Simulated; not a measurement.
## All-electron card of LaCo5

```
La Co
1.0
     5.10900    0.00000    0.00000
    -2.55450    4.42452    0.00000
     0.00000    0.00000    3.97000
La Co
1 5
Cartesian
  0.0000 0.0000 0.0000
  0.0000 2.9497 0.0000
  2.5545 1.4748 0.0000
  2.5545 0.0000 1.9850
  1.2772 2.2123 1.9850
  -1.2772 2.2123 1.9850
```

Atom numbers follow the list: La1, Co2, Co3, Co4, Co5, Co6.

The geometry is COD entry 1524765, unchecked; take it as a test cell.

Other magnetic orders may lie lower; this is the state that the run reached.

No spin–orbit coupling, which matters for the heavy atoms here.

Levels of theory: DFT, PBE, all-electron LAPW, scalar-relativistic; DFT, PBE, PAW with the program's default frozen-core files, scalar-relativistic; DFT, PBE, all-electron PAW with datasets made for the crystal, scalar-relativistic.

For LAPW: a Γ-centred 7×7×8 k mesh, Fermi–Dirac smearing of 0.08 eV, basis error target 1 meV/atom, spin-polarised from start moments Co2 2, Co3 2, Co4 2, Co5 2, Co6 2 μB. PAW takes a cutoff of 420 eV at this cell. The crystal-made all-electron datasets (AE datasets) take a cutoff of 320 eV at this cell. The runs share mesh, smearing and spin set-up. Values come from LAPW unless marked.

```
Moments in the spheres                                                                                                 : La1 -0.15, Co2 1.58, Co4 1.56 μB
Löwdin charges (with 0.92 e of the cell spilling out of the atomic basis, so their sizes and signs hang on that basis) : La1 -0.56, Co2 0.32, Co4 0.28 e
Bader charges (from the PAW run)                                                                                       : La1 +1.32, Co2 -0.25, Co4 -0.27 e
Stress xx, yy, zz (compression positive)                                                                               : -3.24, -3.24, -3.15 GPa
Moment of the cell                                                                                                     : 7.09 μB
Pressure at this cell                                                                                                  : -32.1 kbar
Density of states at the Fermi level (0.2 eV bin)                                                                      : 11.31 states/eV per cell
Volume per atom                                                                                                        : 14.96 Å³
```

Q: Contact hyperfine fields (crystal-made datasets): what does the calculation give?

A: La1 -28.8, Co2 -10.7, Co4 -19.3 T, core polarisation included, positive along the moment of the spin-up electrons.

Q: Band gap: what does the calculation give?

A: none: bands cross the Fermi level, a metal.

Timing: 3 timed runs behind this (inputs of 6 atoms) took 68 s to 4.2 min of wall time each, on 2 threads (processor not recorded). The program was a development build.
